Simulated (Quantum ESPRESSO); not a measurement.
**RuRh under changes of volume**

One of the cells (13.663 Å³/atom); the others are scaled copies at fixed shape and fractional positions:

```
CELL_PARAMETERS angstrom
2.70942 0.00000 0.00000
-1.35471 2.34642 0.00000
0.00000 0.00000 4.29837
ATOMIC_POSITIONS crystal
Rh 0.66667 0.33333 0.00000
Ru 0.00000 0.00000 0.50000
```

The cell comes from a database or a generator and needn't be the stable form of this composition.

```yaml
Program: Quantum ESPRESSO 7.5
Functional: r2SCAN
Potentials_or_basis: SG15 PBE 1.2
Cutoff: 952 eV
Density_cutoff: 3810 eV
k_mesh: 8 × 8 × 4
Occupations: fermi-dirac, width 0.05 eV
Spin: no spin polarisation
```

```csv
volume (Å³/atom),energy over the lowest point (meV/atom),pressure (GPa)
12.843,35.29,18.3
13.117,11.10,10.2
13.390,0.00,2.9
13.663,?,?
13.937,11.32,-9.1
14.210,31.23,-14.2
14.483,59.22,-18.6
```

Task: What does the run at 13.663 Å³/atom give?

Result: Energy over the lowest point 0.50 meV/atom; pressure -3.5 GPa.

Worked out: A Birch-Murnaghan fit of order 3 (a polynomial in V^(-2/3)) to the other rows has its minimum at 13.51 Å³/atom with B0 = V·E''(V) = 318 GPa and B' = 4.9 at fixed shape and positions, which overstates the stiffness. It gives 0.50 meV/atom at 13.663 Å³/atom, against the run's 0.50, and -dE/dV = -3.4 GPa, against -3.5.

Energies are extrapolated to zero smearing.

Caveats: some runs use coarse meshes; the potentials were made for another functional, which shifts forces and pressure.

Timing: 7 timed runs behind this (r2SCAN single point; inputs of 2 atoms) took 1.9 to 2.3 min of wall time each (median 2.2 min), on 2 MPI ranks of Intel Xeon 6975P-C (Granite Rapids). Launch command: `OMP_NUM_THREADS=1 mpirun -n 2 pw.x -nk 2 -in pw.in > pw.out`. The hosts were shared with other jobs.
